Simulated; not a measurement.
## TiCo3: dependence on the functional

Method: plane-wave DFT with PAW. The atoms stay where they are, in a cell that isn't relaxed at these levels; pressure is positive in compression. Site moments are spin moments in atom-centred spheres that scale with the neighbour distance.

```
Ti Co
1.0
     3.61400    0.00000    0.00000
     0.00000    3.61400    0.00000
     0.00000    0.00000    3.61400
Ti Co
1 3
Cartesian
  0.0000 0.0000 0.0000
  0.0000 1.8070 1.8070
  1.8070 0.0000 1.8070
  1.8070 1.8070 0.0000
```

The occupation rule is Gaussian smearing, 0.1 eV. The list of starting moments (μB, in atom order) is -0.43 1.24 1.24 1.24 and the check for lower electronic states after the SCF is on.

| functional | mesh | cutoff (eV) | gap on mesh (eV) | P (GPa) | site moments (μB) |
| --- | --- | --- | --- | --- | --- |
| PBE | 12×12×12 | 420 | metal | -1.5 | Ti -0.40, Co +1.12 (×3) |
| PBEsol | 12×12×12 | 420 | metal | -10.3 | Ti -0.38, Co +1.10 (×3) |

What do the runs give for LDA, r2SCAN?

They give:

```
functional mesh cutoff (eV) gap on mesh (eV) P (GPa) site moments (μB)
       LDA  12×12×12          420             metal    -17.9  Ti -0.31, Co +0.98 (×3)
    r2SCAN  12×12×12          500             metal     -4.3  Ti -0.68, Co +1.35 (×3)
```

Wall time of the runs with 4 atoms in the input: LDA single point, 26 s; PBEsol single point, 28 s; PBE single point, 38 s; r2SCAN single point, 71 s. They ran on one thread of Arm Neoverse V1 or Intel Xeon Platinum 8488C (Sapphire Rapids). The times give a sense of scale, and aren't a controlled comparison. The hosts were shared, and the program was a development build.
